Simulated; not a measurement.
# YTl: properties at the relaxed cell

An exercise on one series of results from a longer session: the logs are not shown, and one member is left open.

Method: DFT PBE, scalar-relativistic, plane waves, PAW.

1 further run of the same task is left out (set aside as unsound or not needed).

### The starting structure

The structure is cubic, space group Pm-3m (No. 221). Conventional cell: a = 3.803 Å, b = 3.803 Å, c = 3.803 Å, α = 90.00°, β = 90.00°, γ = 90.00°. Y (site symmetry m-3m) is surrounded by 8 Tl at 3.29 Å. Around Tl (site symmetry m-3m) lie 8 Y at 3.29 Å.

Coordinates:

```cif
data_structure
_symmetry_space_group_name_H-M 'Pm-3m'
_symmetry_Int_Tables_number 221
_cell_length_a 3.8026
_cell_length_b 3.8026
_cell_length_c 3.8026
_cell_angle_alpha 90.000
_cell_angle_beta 90.000
_cell_angle_gamma 90.000
_cell_volume 54.98
loop_
_atom_site_label
_atom_site_type_symbol
_atom_site_symmetry_multiplicity
_atom_site_Wyckoff_symbol
_atom_site_fract_x
_atom_site_fract_y
_atom_site_fract_z
_atom_site_occupancy
Y1 Y 1 b 0.50000 0.50000 0.50000 1
Tl1 Tl 1 a 0.00000 0.00000 0.00000 1
```

This cell was relaxed beforehand with the same method: volume 27.49 Å³/atom, gap on the mesh none (metal).

Set-up of the first run:

Input file input.yaml:

```yaml
crystal:
  lattice:
    - [3.8025898033, 0.0, 0.0]
    - [0.0, 3.8025898033, 0.0]
    - [0.0, 0.0, 3.8025898033]
  atoms:
    - { symbol: "Y", position: [0.5, 0.5, 0.5] }
    - { symbol: Tl, position: [0.0, 0.0, 0.0] }
basis:
  ecutwfc: 420
kpoints:
  mp_grid: { grid: [12, 12, 12] }
  band_path:
    path:
      - [[0.0, 0.0, 0.0], [0.0, 0.5, 0.0], [0.5, 0.5, 0.0], [0.0, 0.0, 0.0], [0.5, 0.5, 0.5], [0.0, 0.5, 0.0]]
      - [[0.5, 0.5, 0.5], [0.5, 0.5, 0.0]]
    npoints: 14
hamiltonian:
  xc: pbe
scf:
  occupations: { method: gaussian, width: 0.1 }
  n_extra_bands: 6
output:
  forces: true
  stress: true
  eigenvalues: true
  populations: true
  dos: { projected: true, de: 0.02, nscf_kmesh: { grid: [18, 18, 18] } }
  bader: true
```

Command:

```console
dft run input.yaml --threads 1 --pin off --max-ram 2560MiB --backend cpu --events-out ev --progress --plain --runs-dir out
```

Among the steps run: Bands, states and charges; The cell under PBEsol; The cell under LDA; Relaxing with PBE+D3(BJ).

One of the session's tables, all rows but one given; the rest of the session is left out.

It belongs to the step «Relaxed cells side by side». 

| functional | a (Å) | b (Å) | c (Å) | volume (Å³/atom) |
| --- | --- | --- | --- | --- |
| PBE | 3.803 | 3.803 | 3.803 | 27.49 |
| PBEsol | 3.736 | 3.736 | 3.736 | 26.07 |
| LDA | ? | ? | ? | ? |
| PBE+D3(BJ) | 3.750 | 3.750 | 3.750 | 26.36 |

Estimate the missing values for LDA.

**Answer.** a (Å): 3.692; b (Å): 3.692; c (Å): 3.692; volume (Å³/atom): 25.16. In the column «a (Å)» it is the lowest.

Wall-clock times with 2 atoms in the input, where recorded: PBE single point, 20 s; PBE cell relaxation, 22 s; LDA cell relaxation, 24 s; PBEsol cell relaxation, 24 s; PBE+D3(BJ) cell relaxation, 24 s; PBE single point with spin-orbit coupling, 54 s. They ran on one thread of Arm Neoverse V1 (where recorded). This isn't a like-for-like benchmark. Some hosts were shared, so the times are rough. The program was a development build.
